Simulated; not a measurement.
# KVF₃ (Pm-3m) under several functionals

Plane-wave DFT with scalar-relativistic PAW potentials. The same structure was relaxed (cell and atoms, symmetry kept) in separate runs at each level. Spin is collinear.

Task: How do the levels PBE, PBEsol, r2SCAN compare?

Result:
```tsv
level	cutoff (eV)	k mesh	V (Å³/atom)	a (Å)	gap (eV)	B0 (GPa)	largest moment (μB)
PBEsol	420	10×10×10	13.845	4.106	0.58	78	2.18
r2SCAN	500	8×8×8	14.059	4.127	1.61	79	2.25
PBE	420	8×8×8	14.624	4.182	0.80	68	2.24
```

The usual order of volumes, PBEsol < PBE, holds here (13.845, 14.624 Å³/atom). As a rule PBEsol, built on the gradient expansion of slowly varying densities, lies between LDA and PBE; PBE's stronger gradient term for exchange weakens bonds. r2SCAN lies 3.9 % under PBE in volume. B0 goes from 77.8 to 68.3 GPa as the volume grows by 5.6 %; on one curve with B' = 4.7 the volume alone, B ∝ V^(−B'), would give 60.0 GPa, and the rest of the difference is the functional's own stiffness. Each gap belongs to its own cell, so it mixes the functional's effect with that of the volume; gaps are the least found on the k mesh or on a band path.

The state reached may not be the lowest one. The cell holds one magnetic atom, so it can only be ferromagnetic; an antiferromagnetic order may lie lower.

Symmetry holds off the tilts and polar distortions that many cubic perovskites undergo.

Time and hardware: 18 of the runs behind this (inputs of 5 atoms) needed 17 to 87 s of wall time each (median 31 s), on one thread of Arm Neoverse V2 (where recorded). Of these: PBEsol single point (4 runs), 17 to 22 s each; PBE single point (7 runs), 26 to 42 s each; PBE cell relaxation, 44 s; r2SCAN cell relaxation, 87 s. This isn't a like-for-like benchmark. Some hosts were shared, and the program was a development build.
